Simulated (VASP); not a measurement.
# AlAs: levels at Γ with a hybrid functional

AlAs, F-43m (no. 216), 2 atoms in the cell. B3PW91 (libxc); PAW potentials As, Al (PBE set).

Exchange at q = 0: default.

## Input

INCAR.step1:
```
SYSTEM = AlAs
PREC     = Accurate       ! precision mode
ENCUT    = 300            ! plane-wave cutoff, eV
EDIFF    = 1E-5           ! SCF threshold, eV
ISMEAR   = 0              ! smearing method
SIGMA    = 0.02           ! smearing width, eV
LREAL    = .FALSE.        ! projectors in reciprocal space
LASPH    = .TRUE.         ! aspherical terms in the spheres
GGA_COMPAT= .FALSE.      
ALGO     = Normal         ! electronic algorithm
NELM     = 150            ! most SCF steps
ISIF     = 2              ! what is computed and relaxed
LWAVE    = .TRUE.         ! write WAVECAR
LCHARG   = .FALSE.        ! write CHGCAR
GGA      = PE             ! functional
NBANDS   = 11             ! bands
KPAR     = 4             
```

INCAR.step2, as INCAR.step1 but for:
```
- EDIFF = 1E-5
- LWAVE = .TRUE.
- GGA = PE
+ EDIFF = 1E-4
+ LWAVE = .FALSE.
+ ISTART = 1
+ GGA = LIBXC
+ LIBXC1 = HYB_GGA_XC_B3PW91
+ LHFCALC = .TRUE.
+ AEXX = 0.2
+ PRECFOCK = Low
+ HFRCUT = 0
+ EVENONLY = .TRUE.
+ LMAXFOCK = 2
```

KPOINTS:
```
Automatic mesh
0
Gamma
  8 8 8
  0 0 0
```

POSCAR:
```
AlAs
1.0
    0.0000000000      2.8304000000      2.8304000000
    2.8304000000      0.0000000000      2.8304000000
    2.8304000000      2.8304000000      0.0000000000
As Al
1 1
Direct
    0.7500000000      0.7500000000      0.7500000000
    0.0000000000      0.0000000000      0.0000000000
```

Commands (each step's output is kept before the next begins):
```
cat potpaw_PBE.64/As/POTCAR potpaw_PBE.64/Al/POTCAR > POTCAR
cp INCAR.step1 INCAR
mpirun -np 4 vasp_std > vasp.out
cp INCAR.step2 INCAR
mpirun -np 4 vasp_std > vasp.out
```

## Result

- Direct gap at Γ (eV): 3.27
- Width of the valence levels at Γ (eV): 12.91
- Gap on the mesh (eV): 2.54

VASP 6.6.1 took 17 s on 4 cores (Intel Xeon 6975P-C (Granite Rapids)), a shared host.
